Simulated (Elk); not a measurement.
## Bands of BiSe

```yaml
crystal:
  lattice:
    - [2.98403, -2.97372, 0.00000]
    - [2.98403, 2.97372, 0.00000]
    - [-2.96259, 0.00000, 12.55992]
  atoms:
    - { symbol: Bi, position: [0.31453, 0.31453, 0.13619] }
    - { symbol: Bi, position: [0.68547, 0.68547, 0.86381] }
    - { symbol: Se, position: [0.19343, 0.19343, 0.89732] }
    - { symbol: Se, position: [0.80657, 0.80657, 0.10268] }
```

Atom numbers follow the list: Bi1, Bi2, Se3, Se4.

Structure from Materials Project entry mp-1063764 (possibly hypothetical), not relaxed further.

Spin–orbit coupling is left out, though it moves levels of the heavy atoms by tenths of an eV or more.

Method: DFT, PBE, all-electron APW+lo, Dirac cores, scalar-relativistic bands (Elk 11.2.3 with local patches).

Sampling and basis: a Γ-centred 7×7×3 k mesh, Fermi–Dirac smearing of 0.0272 eV, R·Kmax = 8 on the mean sphere radius, lmax = 10, no spin polarisation; no run of a second program bears this one out, and levels, gaps and moments can depend on Elk's basis and start.

Points in fractions of the reciprocal vectors of this cell: Γ (0, 0, 0), A (0, 0, 0.5), I2 (-0.484, 0.484, 0.5), I (-0.516, -0.484, 0.5), M2 (-0.5, -0.5, 0.5), Y (-0.5, 0.5, 0), L2 (-0.5, 0, 0.5). The path joins them by straight lines in the order Γ–A–I2–I–M2–Γ–Y–L2–Γ; legs that retrace an earlier one aren't tabulated. Energies are in eV from the Fermi level.

**Question.** Metal or insulator at this level of theory?

**Answer.** No gap opens: metallic or semimetallic.

**Question.** Tabulate bands 27 to 34, counted from the lowest band of the run, along the path.

**Answer.** 
| k (1/Å) | point | band 27 | band 28 | band 29 | band 30 | band 31 | band 32 | band 33 | band 34 |
| --- | --- | --- | --- | --- | --- | --- | --- | --- | --- |
| 0.00 | Γ | -4.21 | -3.35 | -3.31 | -1.69 | -1.05 | 1.68 | 2.62 | 2.70 |
| 0.10 |  | -4.21 | -3.35 | -3.31 | -1.69 | -1.05 | 1.74 | 2.62 | 2.70 |
| 0.20 |  | -4.21 | -3.35 | -3.31 | -1.69 | -1.06 | 1.83 | 2.62 | 2.70 |
| 0.25 | A | -4.21 | -3.35 | -3.31 | -1.69 | -1.06 | 1.85 | 2.62 | 2.70 |
| 0.31 |  | -4.20 | -3.33 | -3.29 | -1.70 | -1.06 | 1.83 | 2.53 | 2.68 |
| 0.43 |  | -3.83 | -3.47 | -2.85 | -1.78 | -1.00 | 1.45 | 2.02 | 2.56 |
| 0.55 |  | -3.72 | -3.18 | -2.20 | -1.98 | -0.79 | 0.42 | 1.43 | 1.84 |
| 0.67 |  | -4.03 | -2.48 | -2.26 | -2.06 | -0.52 | -0.03 | 0.35 | 1.66 |
| 0.79 |  | -4.29 | -2.97 | -2.64 | -2.14 | -0.74 | 0.52 | 0.73 | 1.47 |
| 0.91 |  | -4.06 | -3.94 | -3.20 | -2.62 | -0.39 | 1.17 | 1.38 | 1.87 |
| 1.03 |  | -4.85 | -4.03 | -3.60 | -2.93 | 0.15 | 1.02 | 2.30 | 2.68 |
| 1.15 |  | -5.00 | -4.72 | -3.31 | -3.10 | 0.62 | 0.92 | 2.71 | 2.82 |
| 1.27 | I2 | -5.08 | -5.05 | -3.17 | -3.16 | 0.88 | 0.88 | 2.67 | 2.70 |
| 1.40 |  | -4.93 | -4.84 | -3.23 | -3.17 | 0.74 | 0.82 | 2.72 | 2.78 |
| 1.52 |  | -4.52 | -4.39 | -3.32 | -3.21 | 0.51 | 0.64 | 2.50 | 2.54 |
| 1.64 |  | -3.95 | -3.82 | -3.36 | -3.20 | 0.23 | 0.38 | 1.82 | 1.86 |
| 1.76 |  | -3.66 | -3.56 | -2.94 | -2.77 | -0.15 | 0.00 | 1.08 | 1.12 |
| 1.88 |  | -3.28 | -3.14 | -2.26 | -2.17 | -0.57 | -0.50 | 0.57 | 0.59 |
| 2.01 |  | -2.61 | -2.50 | -2.29 | -2.23 | -0.49 | -0.43 | -0.02 | 0.10 |
| 2.13 |  | -3.28 | -3.14 | -2.26 | -2.17 | -0.57 | -0.50 | 0.57 | 0.59 |
| 2.25 |  | -3.66 | -3.56 | -2.94 | -2.77 | -0.15 | 0.00 | 1.08 | 1.12 |
| 2.37 |  | -3.95 | -3.82 | -3.36 | -3.20 | 0.23 | 0.38 | 1.82 | 1.86 |
| 2.50 |  | -4.52 | -4.39 | -3.32 | -3.21 | 0.51 | 0.64 | 2.50 | 2.54 |
| 2.62 |  | -4.93 | -4.84 | -3.23 | -3.17 | 0.74 | 0.82 | 2.72 | 2.78 |
| 2.74 | I | -5.08 | -5.05 | -3.17 | -3.16 | 0.88 | 0.88 | 2.67 | 2.70 |
| 2.77 | M2 | -5.08 | -5.07 | -3.18 | -3.16 | 0.88 | 0.90 | 2.66 | 2.69 |
| 2.89 |  | -5.04 | -4.86 | -3.27 | -3.11 | 0.71 | 0.93 | 2.72 | 2.75 |
| 3.01 |  | -4.92 | -4.29 | -3.51 | -2.98 | 0.31 | 1.00 | 2.53 | 2.77 |
| 3.12 |  | -4.44 | -3.84 | -3.49 | -2.74 | -0.21 | 1.13 | 1.69 | 2.19 |
| 3.24 |  | -4.17 | -3.42 | -2.80 | -2.31 | -0.68 | 0.80 | 1.07 | 1.44 |
| 3.36 |  | -4.18 | -2.45 | -2.39 | -2.18 | -0.59 | 0.15 | 0.28 | 1.56 |
| 3.47 |  | -3.87 | -2.86 | -2.10 | -2.01 | -0.66 | 0.05 | 0.89 | 1.70 |
| 3.59 |  | -3.60 | -3.54 | -2.55 | -1.85 | -0.91 | 0.97 | 1.78 | 2.06 |
| 3.71 |  | -4.03 | -3.42 | -3.09 | -1.72 | -1.03 | 1.64 | 2.19 | 2.63 |
| 3.83 | Γ | -4.21 | -3.35 | -3.31 | -1.69 | -1.05 | 1.68 | 2.62 | 2.70 |
| 3.95 |  | -4.04 | -3.39 | -3.10 | -1.73 | -1.02 | 1.63 | 2.16 | 2.65 |
| 4.07 |  | -3.60 | -3.48 | -2.48 | -1.88 | -0.88 | 0.87 | 1.78 | 1.96 |
| 4.20 |  | -3.90 | -2.74 | -2.15 | -1.97 | -0.60 | -0.01 | 0.72 | 1.68 |
| 4.32 |  | -4.23 | -2.58 | -2.51 | -2.13 | -0.65 | 0.31 | 0.38 | 1.51 |
| 4.45 |  | -4.06 | -3.70 | -2.97 | -2.45 | -0.55 | 1.07 | 1.18 | 1.56 |
| 4.57 |  | -4.75 | -3.78 | -3.70 | -2.86 | -0.01 | 1.06 | 2.03 | 2.49 |
| 4.70 |  | -4.97 | -4.56 | -3.38 | -3.07 | 0.51 | 0.94 | 2.74 | 2.82 |
| 4.82 |  | -5.06 | -5.01 | -3.18 | -3.16 | 0.85 | 0.88 | 2.68 | 2.71 |
| 4.88 | Y | -5.08 | -5.07 | -3.18 | -3.16 | 0.88 | 0.90 | 2.67 | 2.68 |
| 4.94 |  | -5.06 | -5.03 | -3.19 | -3.16 | 0.85 | 0.89 | 2.68 | 2.70 |
| 5.06 |  | -4.84 | -4.77 | -3.25 | -3.18 | 0.70 | 0.78 | 2.73 | 2.77 |
| 5.17 |  | -4.41 | -4.30 | -3.33 | -3.23 | 0.47 | 0.58 | 2.40 | 2.43 |
| 5.29 |  | -3.86 | -3.77 | -3.34 | -3.19 | 0.19 | 0.32 | 1.71 | 1.75 |
| 5.41 |  | -3.65 | -3.56 | -2.87 | -2.71 | -0.18 | -0.05 | 1.02 | 1.06 |
| 5.52 |  | -3.24 | -3.11 | -2.24 | -2.16 | -0.58 | -0.51 | 0.54 | 0.58 |
| 5.64 | L2 | -2.61 | -2.50 | -2.29 | -2.23 | -0.49 | -0.43 | -0.02 | 0.10 |
| 5.75 |  | -2.88 | -2.77 | -2.39 | -1.88 | -0.80 | -0.05 | 0.12 | 0.23 |
| 5.87 |  | -3.27 | -2.73 | -2.54 | -2.00 | -0.49 | -0.22 | 0.32 | 0.80 |
| 5.99 |  | -3.63 | -2.80 | -2.39 | -2.31 | -0.57 | 0.19 | 0.93 | 1.51 |
| 6.10 |  | -3.91 | -3.04 | -2.78 | -1.98 | -0.84 | 0.96 | 1.62 | 1.92 |
| 6.22 |  | -4.10 | -3.22 | -3.11 | -1.77 | -0.99 | 1.55 | 2.12 | 2.25 |
| 6.34 |  | -4.20 | -3.33 | -3.29 | -1.70 | -1.04 | 1.68 | 2.56 | 2.62 |
| 6.39 | Γ | -4.21 | -3.35 | -3.31 | -1.69 | -1.05 | 1.68 | 2.62 | 2.70 |

The Elk run behind this (4 atoms in its input) took 9.1 min of wall time on one thread of Intel Xeon Platinum 8259CL (Skylake/Cascade Lake). Launch command: `OMP_NUM_THREADS=1 elk`. The host was shared with other jobs, which can slow a run.
